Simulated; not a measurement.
Computed with DFT PBE, scalar-relativistic, plane waves, PAW. All cells share a 420 eV cutoff and Γ-centred k meshes spaced at most about 0.3 Å⁻¹ (about 0.25 or finer for metals, 2π included). No spin polarisation.

Temperature and zero-point effects are left out.

Task: Which of these relaxed structures of ZrO2 is the lowest in energy?
A.

```
Zr O
1.0
    -1.47897    1.47897    3.40601
     1.47897   -1.47897    3.40601
     1.47897    1.47897   -3.40601
Zr O
1 2
Direct
  0.00000 0.00000 0.00000
  0.65595 0.65595 0.00000
  0.34405 0.34405 0.00000
```

B.

```
Zr O
1.0
     3.62103    0.00000    0.00000
     0.00000    3.62103    0.00000
     0.00000    0.00000    5.28280
Zr O
2 4
Cartesian
  0.0000 0.0000 0.0000
  1.8105 1.8105 2.6414
  0.0000 1.8105 1.0184
  0.0000 1.8105 3.6598
  1.8105 0.0000 1.6230
  1.8105 0.0000 4.2644
```

Result: B. The other, A, lies 0.87 eV/atom higher. Forms: B tetragonal zirconia type, P4_2/nmc; A I4/mmm. Counting O atoms around Zr (those within 1.25 times the shortest such distance or 1.15 times the sum of covalent radii; a plus sign parts nearer from farther groups): B has Zr 4+4; A has Zr 10. Origin: A, invented; B, reached from a cell as deposited in COD, among other starts. The lowest form computed isn't among them: it has space group P2_1/c (No. 14), 12.0 Å³/atom, is reached from a cell as deposited in COD and lies 37 meV/atom below the best shown.

Cells relaxed within their symmetry can be saddle points. Some structure types and database cells were kept out of the candidates from the start, so a known form may be missing.
